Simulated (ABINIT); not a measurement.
HfPbO3: band structure with TB-mBJ

Crystal: HfPbO3.

```
Pb Hf O
1.0
     4.15548    0.00000    0.00000
     0.00000    4.15548    0.00000
     0.00000    0.00000    4.15548
Pb Hf O
1 1 3
Cartesian
  0.0000 0.0000 0.0000
  2.0777 2.0777 2.0777
  2.0777 2.0777 0.0000
  2.0777 0.0000 2.0777
  0.0000 2.0777 2.0777
```

The cell comes from a database or a generator and needn't be the stable form of this composition.

| Item | Value |
| --- | --- |
| Program | ABINIT 10.8.3 (patched build) |
| Task | band structure |
| Functional | TB-mBJ |
| Potentials or basis | JTH PAW LDA v2.0 |
| Cutoff | 762 eV |
| k mesh | 5 × 5 × 5 |
| Occupations | fermi-dirac, width 0.05 eV |
| Spin | no spin polarisation |
| Fine-grid cutoff | 1360.57 eV |

| Property | Result |
| --- | --- |
| Band gap on the k mesh | 4.15 eV, direct |
| Band gap along the path | 3.59 eV, direct |
| Valence electrons inside the program's atomic spheres | Pb 11.24; Hf 9.45; O 4.67 |

Levels at the corners of the path, in eV from the valence-band top:
```tsv
point	band 19	band 20	band 21	band 22	band 23	band 24	band 25	band 26
Γ	-1.03	-0.73	-0.73	-0.73	5.57	5.57	5.57	7.44
X	-1.21	-0.72	-0.72	0.00	3.59	5.64	6.21	6.21
M	-1.88	-1.29	-1.26	-0.13	5.42	5.42	5.52	7.66
Γ	-1.03	-0.73	-0.73	-0.73	5.57	5.57	5.57	7.44
R	-4.06	-0.15	-0.15	-0.15	6.77	6.77	6.77	9.14
X	-1.21	-0.72	-0.72	0.00	3.59	5.64	6.21	6.21
```

Wall time 15 min on 1 thread of Arm Neoverse V2, with other jobs on the host, peak memory 0.28 GiB.

Caveat: the constant c of TB-mBJ comes from the pseudo density here, which moves gaps by up to 0.3 eV between sets of potentials; spin-orbit coupling is left out, which as a rule narrows the gap of such compounds by several tenths of an eV; the mesh misses the band edges, which the band path finds closer together.
